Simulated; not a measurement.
# S on a P site in GaP

Computed with a plane-wave PAW code (scalar-relativistic, PAW set soft_2): PBEsol, collinear spin where a state has unpaired electrons to hold, 420 eV cutoff, k-mesh 2×2×2 shifted by half a step.

The relaxed host crystal (Kohn–Sham gap 1.45 eV over the whole zone):

```cif
data_structure
_symmetry_space_group_name_H-M 'P 1'
_symmetry_Int_Tables_number 1
_cell_length_a 3.8456
_cell_length_b 3.8456
_cell_length_c 3.8456
_cell_angle_alpha 60.000
_cell_angle_beta 60.000
_cell_angle_gamma 60.000
_cell_volume 40.21
loop_
_atom_site_label
_atom_site_type_symbol
_atom_site_fract_x
_atom_site_fract_y
_atom_site_fract_z
_atom_site_occupancy
Ga1 Ga 0.00000 0.00000 0.00000 1
P1 P 0.25000 0.25000 0.25000 1
```

Supercell of 32 atoms, rows of the matrix [[-1,3,-1],[3,-1,-1],[-1,-1,-1]] times the cell vectors; S on a P site at (0.250, 0.250, 0.250) in fractions of the cell above. Atoms are relaxed at the host's cell; charged cells sit in a uniform background.

The defect was relaxed in the charges +1, 0. Distances from the S atom (Å), by shell of the perfect crystal:

| shell | perfect crystal | state A | state B |
| --- | --- | --- | --- |
| 4 Ga | 2.35 | 2.43 | 2.44 |

| state | moment of the cell (μB) | moment on S (μB) | gap of the cell on the mesh (eV) | carriers |
| --- | --- | --- | --- | --- |
| A | 0.00 | 0.00 | 2.15 | none in the bands |
| B | 0.43 | 0.01 | 0.00 | in a band of the host or near its edge |

On this mesh the host's own supercell has a gap of 2.18 eV.

Question: Which state has which charge?

Answer: A has charge +1; B has charge 0.

At charge 0 a carrier lies in a band of the host or at its edge (levels aligned by the semicore states), so it isn't shown to be bound to the defect (semilocal functionals spread carriers too far and can miss a bound one), and no level is taken from that state.

Question: Where are the charge-transition levels, and which charge is stable?

Answer: No transition between neighbouring charges can be given. Lowest charge for a Fermi level at the valence band top: +1, at mid gap: +1 (among the charges +1, 0). With the Fermi level at the valence band top the state +1 costs -0.78 eV, and -0.05 eV with the Fermi level at mid gap, which lies 0.73 eV above the valence band top; atoms are taken from and to the elements' standard states, where compounds of them would form first, so a negative cost isn't reached.

No formation energy is given for the neutral state, since the neutral cell holds a carrier in a band.

Caveats: semilocal functionals make gaps too small, which shifts levels too; small supercell, so energies and levels can be off by tenths of an eV; the atoms kept the symmetry of the start, so a distorted state could lie lower; the program doubts the potential alignment, as is usual in cells this small.

Sulfur on the phosphorus site behaves as a donor: it brings one valence electron more than the group 15 atom it replaces. Giving up that electron leaves the four Ga–S bonds with filled bonding states, which explains the zero moment and nearly host-like gap of the +1 state. In the neutral cell the extra electron enters conduction-band-like states. The fractional moment of 0.43 μB, with only 0.01 μB on S, points to partial filling of both spin channels rather than a localised spin.

The Ga neighbours move outward in both charges, from 2.35 Å to 2.43 and 2.44 Å, so the donor electron is not the main cause. More likely, the deeper, more contracted S 3p orbitals bond less covalently to Ga. The near-identical distances give no sign of a strong lattice response to electron capture. This picture fits the known shallow donor character of sulfur in GaP, but the mesh misses the host's true band edges, so the neutral cell's moment and band filling needn't carry over to an isolated donor.

Cost: 6 of the runs behind this took 1.4 to 71 s of wall time each (median 5.4 s), on 8 threads of Arm Neoverse V1. For example: PBEsol cell relaxation (2 atoms), 1.7 s; PBEsol single point (32 atoms), 4.9 s; PBEsol phonon run, 5.9 s; PBEsol relaxation (2 runs, 32 atoms), 15 to 71 s each. Launch command: `dft run input.yaml --threads 8 --pin off --max-ram 16384MiB --backend cpu --events-out ev --progress --plain --runs-dir out`. This isn't a like-for-like benchmark. The machines were shared with other jobs. The program was a development build.
